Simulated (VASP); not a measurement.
Set up this calculation in VASP 6.6.1, as the native input.

```
Task                               : single point
Functional                         : HSE(alpha, omega)
Potentials or basis                : VASP PAW PBE potentials, release 64 (Ba_sv, O)
Cutoff                             : 520 eV
k mesh                             : 4 × 4 × 2
Occupations                        : fermi-dirac, width 0.05 eV
Spin                               : no spin polarisation
Screening parameter                : 0.2
Grid for exact exchange (PRECFOCK) : Fast
Further INCAR settings             : ALGO = Normal; EDIFF = 1e-06
```

BaO:

```
Ba O
1.0
     3.81863    0.00000    0.00000
    -1.90932    3.30703    0.00000
     0.00000    0.00000    6.65420
Ba O
2 2
Direct
  0.66667 0.33333 0.75000
  0.33333 0.66667 0.25000
  0.00000 0.00000 0.00000
  0.00000 0.00000 0.50000
```

The cell comes from a database or a generator and needn't be the stable form of this composition.

These files were run (other wordings do the same):

POSCAR

```
BaO
1.0
    3.8186334614      0.0000000000      0.0000000000
   -1.9093167307      3.3070335853      0.0000000000
    0.0000000000      0.0000000000      6.6541991900
Ba O
2 2
Direct
    0.6666666667      0.3333333333      0.7500000000
    0.3333333333      0.6666666667      0.2500000000
    0.0000000000      0.0000000000      0.0000000000
    0.0000000000      0.0000000000      0.5000000000
```

INCAR.step1

```
ALGO     = Normal         # electronic algorithm
EDIFF    = 1E-5           # SCF threshold, eV
ENCUT    = 520            # plane-wave cutoff, eV
GGA      = PE             # functional
ISIF     = 2              # what is computed and relaxed
ISMEAR   = -1             # smearing method
LASPH    = T              # aspherical terms in the spheres
LCHARG   = F              # write CHGCAR
LREAL    = F              # projectors in reciprocal space
LWAVE    = T              # write WAVECAR
NELM     = 100            # most SCF steps
PREC     = Accurate       # precision mode
SIGMA    = 0.05           # smearing width, eV
```

INCAR.step2

```
AEXX     = 0.25           # exact-exchange fraction
ALGO     = Normal         # electronic algorithm
EDIFF    = 1E-6           # SCF threshold, eV
ENCUT    = 520            # plane-wave cutoff, eV
GGA      = PE             # functional
HFSCREEN = 0.2            # screening, 1/A
ISIF     = 2              # what is computed and relaxed
ISMEAR   = -1             # smearing method
ISTART   = 1            
LASPH    = T              # aspherical terms in the spheres
LCHARG   = F              # write CHGCAR
LHFCALC  = T              # exact exchange
LREAL    = F              # projectors in reciprocal space
LWAVE    = F              # write WAVECAR
NELM     = 100            # most SCF steps
PREC     = Accurate       # precision mode
PRECFOCK = Fast         
SIGMA    = 0.05           # smearing width, eV
```

KPOINTS

```
k-points
0
Gamma
  4 4 2
```

Potentials or basis: VASP PAW PBE potentials, release 64 (Ba_sv, O).

The run is started by

```bash
$ cat potpaw_PBE.64/Ba_sv/POTCAR potpaw_PBE.64/O/POTCAR > POTCAR
$ cp INCAR.step1 INCAR
$ mpirun -np 1 vasp_std > vasp.out
$ cp INCAR.step2 INCAR
$ mpirun -np 1 vasp_std > vasp.out
```

It gave:

```yaml
Pressure: -0.4 GPa
Band_gap_on_the_k_mesh: 3.68 eV, indirect (least direct gap 3.76 eV)
```

Caveat: the k mesh is coarse (spacing up to 0.47 Å⁻¹), so the values aren't converged, least of all with exact exchange; the PAW data sets were made with another functional, which shifts forces and pressure a little; spin-orbit coupling is left out, which moves the levels of the heavy elements.

It took 3.6 min on 1 thread of Intel(R) Xeon(R) Platinum 8559C (Emerald Rapids), on a shared host, peak memory 0.29 GiB.
